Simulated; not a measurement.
ZrO2:

```
Zr O
1.0
     0.00000    2.54507    2.54507
     2.54507    0.00000    2.54507
     2.54507    2.54507    0.00000
Zr O
1 2
Direct
  0.00000 0.00000 0.00000
  0.75000 0.75000 0.75000
  0.25000 0.25000 0.25000
```

Measurements of this composition are mostly on another form, of space group No. 14.

Base run:

| Property | Result |
| --- | --- |
| Program | unnamed code |
| Functional | PBE |
| Potentials or basis | built-in PAW |
| Cutoff | 420 eV (not typed: the program's choice for these potentials) |
| k mesh | 9 × 9 × 9 |
| Occupations | gaussian, width 0.1 eV |
| Spin | no spin polarisation |

Its results: band gap on the k mesh 3.41 eV, indirect (least direct gap 3.89 eV).

The run is repeated on the same cell with these changes: functional from PBE to PBEsol; occupations from gaussian, width 0.1 eV to fixed. What comes out?

Band gap on the k mesh 3.34 eV, indirect (least direct gap 3.83 eV).

Caveats: odd divisions of the mesh miss points on the zone boundary, where band edges often lie, so the gap on the mesh can be too wide.

A k mesh can miss the band edges.

Cost: of two timed runs behind this (inputs of 3 atoms), the shorter needed 1 s of wall time and the longer 12 s, on 2 threads of Arm Neoverse N1. Among them: PBE single point, 1 s. The hosts were shared, and the program was a development build.
